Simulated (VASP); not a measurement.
# LuH2: relaxation of cell and atoms with PBE

LuH2:

```
Lu H
1.0
     0.00000    2.49219    2.49219
     2.49219    0.00000    2.49219
     2.49219    2.49219    0.00000
Lu H
1 2
Direct
  0.00000 0.00000 0.00000
  0.25000 0.25000 0.25000
  0.75000 0.75000 0.75000
```

* Program: VASP 6.6.1
* Task: relaxation of cell and atoms
* Functional: PBE
* Potentials or basis: VASP PAW PBE potentials, release 64 (Lu, H)
* Cutoff: 600 eV
* k mesh: 12 × 12 × 12
* Occupations: fermi-dirac, width 0.1 eV
* Spin: no spin polarisation
* Dipole correction: no
* Further INCAR settings: ALGO = Normal; EDIFF = 1e-06; IBRION = 2; EDIFFG = -0.01; NSW = 100; ISIF = 3

```
Relaxed volume                         : 10.60 Å³/atom
Relaxed cell                           : a = 3.556 Å, b = 3.556 Å, c = 3.556 Å, α = 60.00°, β = 60.00°, γ = 60.00°
Space group after relaxing (to 0.05 Å) : Fm-3m (No. 225)
Energy gained by relaxing              : 2.0 meV/atom
Ionic steps                            : 3
Pressure after relaxing                : -0.1 GPa
Band gap on the k mesh                 : none (metal or under the smearing width)
```

The path:
```
step  energy change (eV)  largest force (eV/Å)  pressure (GPa)  volume (Å³)
   1              0.0000                0.0000            2.43        30.96
   2             -0.0060                0.0000            0.34        31.67
   3             -0.0061                0.0000           -0.06        31.79
```

Final structure:
```yaml
crystal:
  lattice:
    - [0.00000, 2.51438, 2.51438]
    - [2.51438, 0.00000, 2.51438]
    - [2.51438, 2.51438, 0.00000]
  atoms:
    - { symbol: Lu, position: [0.00000, 0.00000, 0.00000] }
    - { symbol: H, position: [0.25000, 0.25000, 0.25000] }
    - { symbol: H, position: [0.75000, 0.75000, 0.75000] }
```

Levels at points of the mesh, in eV from the Fermi level:
```csv
k point,band 11,band 12,band 13,band 14,band 15,band 16
"(0.00, 0.00, 0.00)",-4.89,-4.89,-0.63,1.41,1.41,1.41
"(0.50, 0.00, 0.00)",-4.91,-4.89,-3.97,1.48,1.48,4.85
"(0.50, 0.50, 0.00)",-4.92,-4.92,-4.04,-2.32,5.94,6.04
```

It took 85 s on 1 thread of Intel(R) Xeon(R) Platinum 8559C (Emerald Rapids), on a shared host, peak memory 0.21 GiB.

Spin-orbit coupling is left out, which matters for the levels of Lu. Zero-point motion and thermal expansion aren't in these numbers.
